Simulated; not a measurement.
# Cd on a Zn site in ZnSe, calculated

Level of theory: PBE, no spin polarisation, scalar-relativistic; plane waves to 420 eV (PAW set soft_2), k-mesh 2×2×2 shifted by half a step.

The relaxed host crystal (Kohn–Sham gap 1.15 eV):

```
Zn Se
1.0
     0.00000    2.86588    2.86588
     2.86588    0.00000    2.86588
     2.86588    2.86588    0.00000
Zn Se
1 1
Direct
  0.00000 0.00000 0.00000
  0.75000 0.75000 0.75000
```

Supercell of 32 atoms, rows of the matrix [[-1,3,-1],[3,-1,-1],[-1,-1,-1]] times the cell vectors; Cd on a Zn site at (0.000, 0.000, 0.000) in fractions of the cell above. Atoms are relaxed at the host's cell.

Problem. How does the lattice relax around the defect, and where do the electrons go?

Solution. Distances from the Cd atom (Å), by shell of the perfect crystal:

```
shell  perfect crystal  relaxed, charge 0
 4 Se             2.48               2.63
```

| charge | gap of the cell on the mesh (eV) | carriers |
| --- | --- | --- |
| 0 | 2.96 | none in the bands |

On this mesh the host's own supercell has a gap of 2.97 eV.

Formation energy of the neutral defect: 0.30 eV, taking atoms from and to the elements' standard states (no corrections for gases), so it belongs to those chemical potentials alone.

Relaxed cell at charge 0:

```
ZnSe Cd_Zn charge 0
1.0
     5.7318   -5.7318    5.7318
    -5.7318    5.7318    5.7318
    -5.7318   -5.7318   -5.7318
Cd Zn Se
1 15 16
Direct
  0.2500 0.7500 0.0000
  0.5024 0.7500 0.7478
  0.7500 0.7500 0.5000
  0.9978 0.0024 0.0000
  0.2500 0.0024 0.7478
  0.9978 0.7500 0.2524
  0.7500 0.2500 0.0000
  0.5022 0.0022 0.5046
  0.7546 0.0022 0.2522
  0.9976 0.2454 0.7476
  0.5024 0.4978 0.0000
  0.2500 0.2500 0.5000
  0.7454 0.4976 0.7476
  0.5022 0.2546 0.2522
  0.9976 0.4976 0.4954
  0.2500 0.4978 0.2524
  0.2500 0.0148 0.0000
  0.5006 0.0006 0.7522
  0.7483 0.9978 0.4983
  0.9994 0.2517 0.0000
  0.2500 0.2517 0.7494
  0.0022 0.0006 0.2506
  0.7517 0.4994 0.0000
  0.4978 0.2483 0.4983
  0.7483 0.2483 0.2478
  0.9852 0.4852 0.7352
  0.5148 0.7500 0.0000
  0.2500 0.4994 0.5017
  0.7517 0.7500 0.7494
  0.5006 0.5022 0.2506
  0.9994 0.7500 0.5017
  0.2500 0.7500 0.2648
```

Caveats: semilocal functionals make gaps too small, which shifts levels too; small supercell, so energies and levels can be off by tenths of an eV; the atoms kept the symmetry of the start, so a distorted state could lie lower.

Cadmium pushes its four selenium neighbours outwards, from 2.48 to 2.63 Å, close to the usual Cd–Se bond length. The cause is size: Cd²⁺ is larger than Zn²⁺, and the surrounding lattice takes up the misfit through bond bending and smaller changes in bond length further out. Electronically the substitution is isovalent. Both metals supply two s electrons to the bonds and keep a filled d shell, so the neutral defect brings no carriers, and the nearly unchanged gap on the mesh (2.96 against 2.97 eV) suggests that no deep level appears.

That gap is not the fundamental one, however. ZnSe has its direct gap at Γ, which the shifted mesh misses, so the comparison cannot show how cadmium moves the band edges there. The positive formation energy probably combines misfit strain with the weaker binding of CdSe relative to its elements. It is therefore no argument against mixing of ZnSe and CdSe, for which the compounds themselves are the proper reference.

Timing: 4 of the runs behind this (inputs of 2 to 32 atoms) needed 1.2 to 39 s of wall time each, on 8 threads of Arm Neoverse V1. Among them: PBE cell relaxation (2 atoms), 2 s; PBE single point (32 atoms), 13 s; PBE relaxation (32 atoms), 39 s. Launch command: `dft run input.yaml --threads 8 --pin off --max-ram 16384MiB --backend cpu --events-out ev --progress --plain --runs-dir out`. The times give a sense of scale, and aren't a controlled comparison. The machines were shared, so the times are rough. The program was a development build.
